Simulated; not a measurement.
Level of theory: DFT PBE, scalar-relativistic, plane waves, PAW. Settings: cutoff 420 eV, Γ-centred meshes spaced at most about 0.3 Å⁻¹, and about 0.25 Å⁻¹ or finer for metals (2π included), Gaussian smearing. No spin polarisation in the final relaxations.

All energies are static (0 K, no zero-point motion). Lower structures may exist.

Question: Order these relaxed structures of ScCu by energy, lowest first, with the energy over the lowest of them.
A.

```
CELL_PARAMETERS angstrom
0.00000 2.92805 2.92805
2.92805 0.00000 2.92805
2.92805 2.92805 0.00000
ATOMIC_POSITIONS crystal
Sc 0.00000 0.00000 0.00000
Cu 0.75000 0.75000 0.75000
```

B.

```
CELL_PARAMETERS angstrom
3.08090 0.00000 0.00000
-1.54045 2.66814 0.00000
0.00000 0.00000 9.54111
ATOMIC_POSITIONS crystal
Sc 0.00000 0.00000 0.15901
Sc 0.00000 0.00000 0.84099
Cu 0.33333 0.66667 0.37224
Cu 0.33333 0.66667 0.62776
```

C.

```
CELL_PARAMETERS angstrom
3.25838 0.00000 0.00000
0.00000 3.25838 0.00000
0.00000 0.00000 3.25838
ATOMIC_POSITIONS crystal
Sc 0.50000 0.50000 0.50000
Cu 0.00000 0.00000 0.00000
```

Answer: C (0 meV/atom), B (602 meV/atom), A (895 meV/atom). Forms: C caesium chloride type, Pm-3m; B P-6m2; A zinc blende type, F-43m. Counting all near atoms (those within 1.25 times the shortest distance at each site; a plus sign parts nearer from farther groups): C has Sc 8+6, Cu 8+6; B has Sc 3+7, Cu 1+3; A has Sc 4, Cu 4.

The Pm-3m cell at 17.3 Å³/atom was relaxed from a cell as deposited in COD. Cells relaxed within their symmetry can be saddle points. Some candidate types were left out of the draw beforehand, so a known form may be missing.

Cost: 3 of the runs behind this (PBE cell relaxation; inputs of 2 to 4 atoms) took 19 s to 2.5 min of wall time each, on one thread of AMD EPYC 7R43 (Zen 3). Launch command: `dft run input.yaml --threads 1 --pin off --max-ram 2560MiB --backend cpu --events-out ev --progress --plain --runs-dir out`. The hosts were shared with other jobs. The program was a development build.
